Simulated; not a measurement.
## InP: stiffness from a series of strains

```xyz
2
Lattice="0.0000 2.8550 2.8550 2.8550 0.0000 2.8550 2.8550 2.8550 0.0000" Properties=species:S:1:pos:R:3 pbc="T T T"
In    0.0000    0.0000    0.0000
P     2.8550    2.8550    2.8550
```

Atom numbers follow the list: In1, P2.

The geometry is COD entry 1538565, unchecked; take it as a test cell.

No spin–orbit coupling, which matters for the heavy atoms here.

These are results of DFT, PBEsol, all-electron LAPW, scalar-relativistic, not measurements.

The runs use a Γ-centred 11×11×11 k mesh, Fermi–Dirac smearing of 0.03 eV, basis error target 0.25 meV/atom, no spin polarisation.

The strain is applied along the Cartesian axes of the cell as listed (the other components stay zero). Fractional coordinates are held (clamped ions).

σ is the change of stress from the unstrained cell, whose pressure is -8.23 GPa (positive in compression); in σ tension is positive, so slopes are stress–strain coefficients at that pressure. In a metal the k mesh adds noise.

Only quantities that a quadratic follows smoothly over the whole series are listed; rougher ones are left out.

```csv
εzz,σzz (GPa),σxx (GPa)
-0.0300,-3.34,-0.52
-0.0200,-2.10,-0.32
-0.0100,-0.97,-0.16
0.0000,0.00,0.00
0.0100,0.83,0.16
0.0300,2.16,0.43
```

Question: Fit the series and read off the stiffness at zero strain.

Answer: Least-squares fits y = p0 + p1 x + p2 x² to the rows give σzz (GPa): p1 = 91.5, p2 = -650; σxx (GPa): p1 = 15.7, p2 = -54. So C11 = 92 GPa and C12 = 16 GPa, which gives B = (C11 + 2 C12)/3 = 41 GPa.

Question: One run, at εzz = 0.0200, is withheld. Predict its row.

Answer: The fits give 1.57, 0.30; the run gave 1.55, 0.30.

Time and hardware: 7 timed runs behind this (inputs of 2 atoms) took 21 to 33 s of wall time each (median 32 s), on one thread of Arm Neoverse V1. Launch command: `dft run input.yaml --threads 1 --pin off --max-ram 3072MiB --backend cpu --events-out ev --progress --plain --runs-dir out`. The hosts were shared with other jobs. The program was a development build.
